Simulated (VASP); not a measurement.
Crystal: Te2Pd (Merenskyite).

```
CELL_PARAMETERS angstrom
4.03650 0.00000 0.00000
-2.01825 3.49571 0.00000
0.00000 0.00000 5.12620
ATOMIC_POSITIONS crystal
Te 0.33333 0.66667 0.25000
Te 0.66667 0.33333 0.75000
Pd 0.00000 0.00000 0.00000
```

```yaml
Program: VASP 6.6.1
Task: relaxation of cell and atoms
Functional: PBE
Dispersion: D3(BJ)
Potentials_or_basis: VASP PAW PBE potentials, release 64 (Te, Pd)
Cutoff: 600 eV
k_mesh: 12 × 12 × 7
Occupations: methfessel-paxton, width 0.1 eV
Spin: no spin polarisation
```

At the start: pressure 3.1 GPa; volume 24.11 Å³/atom.

Task: How do energy, volume and symmetry change on relaxing?

Result: Over 10 steps the energy falls by 34.8 meV/atom and the volume is 23.78 Å³/atom (-1.4 %); space group P-3m1 (No. 164, to 0.05 Å).

Step by step:
```csv
step,energy change (eV),largest force (eV/Å),pressure (GPa),volume (Å³)
1,0.0000,0.9782,3.09,72.33
2,-0.0158,0.0389,-4.34,77.31
3,-0.0490,0.4273,-1.34,74.96
4,-0.0774,0.3082,-0.96,73.84
5,-0.1036,0.0421,0.13,71.55
6,-0.1038,0.0214,0.22,71.38
7,-0.1039,0.0486,-0.35,71.69
8,-0.1041,0.0191,-0.11,71.56
9,-0.1044,0.0138,-0.04,71.44
10,-0.1045,0.0097,0.05,71.34
```

Final structure:
```xyz
3
Lattice="4.0460 0.0000 0.0000 -2.0230 3.5040 0.0000 0.0000 0.0000 5.0323" Properties=species:S:1:pos:R:3 pbc="T T T"
Te    0.0000    2.3360    1.3724
Te    2.0230    1.1680    3.6599
Pd    0.0000    0.0000    0.0000
```

Caveat: pairwise dispersion overbinds metals, which lowers pressure and volume.

The PBE+D3(BJ) cell relaxation behind this (3 atoms in its input) needed 8 min of wall time on one MPI rank of Intel Xeon 6975P-C (Granite Rapids). The command was `mpirun -np 1 vasp_std > vasp.out`. The host was shared with other jobs, which can slow a run.
